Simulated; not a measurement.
## LaI$_{2}$: all-electron results

```xyz
3
Lattice="-1.9783 1.9783 7.2390 1.9783 -1.9783 7.2390 1.9783 1.9783 -7.2390" Properties=species:S:1:pos:R:3 pbc="T T T"
La    0.0000    0.0000    0.0000
I     0.0000    0.0000    9.1401
I     0.0000    0.0000    5.3378
```

Atoms are numbered in the order listed.

Structure from Materials Project entry mp-23194 (possibly hypothetical), not relaxed further.

Spin–orbit coupling is left out, though it moves levels of the heavy atoms by tenths of an eV or more.

All numbers are computed: DFT, PBE, all-electron LAPW, scalar-relativistic; DFT, PBE, PAW with the program's default frozen-core files, scalar-relativistic.

For LAPW: a Γ-centred 12×12×12 k mesh, Fermi–Dirac smearing of 0.08 eV, basis error target 1 meV/atom, no spin polarisation. PAW takes a cutoff of 420 eV at this cell. The runs share mesh, smearing and spin set-up. Values come from LAPW unless marked.

| Property | Result |
| --- | --- |
| Pressure at this cell | 0.10 GPa |
| Band gap | none: with an odd electron count and no spin polarisation the bands can't all be full, a metal in this set-up (spin order or a larger cell could open a gap) |
| Stress xx, yy, zz (compression positive) | 0.02, 0.02, 0.26 GPa |
| Largest force | 0.00161 Ha/bohr on I2 |
| Density of states at the Fermi level (0.2 eV bin) | 1.29 states/eV per cell |
| Löwdin charges (with 0.09 e of the cell spilling out of the atomic basis, so their sizes and signs hang on that basis) | La1 0.19, I2 -0.05 e |
| Bader charges (from the PAW run) | La1 +1.35, I2 -0.67 e |
| Volume per atom | 37.77 Å³ |

Timing: of two timed runs behind this (inputs of 3 atoms), the shorter needed 61 s of wall time and the longer 1.7 min, on one thread of Arm Neoverse V2. Launch command: `dft run input.yaml --threads 1 --pin off --max-ram 4096MiB --backend cpu --events-out ev --progress --plain --runs-dir out`. The hosts were shared, so the times are rough. The program was a development build.
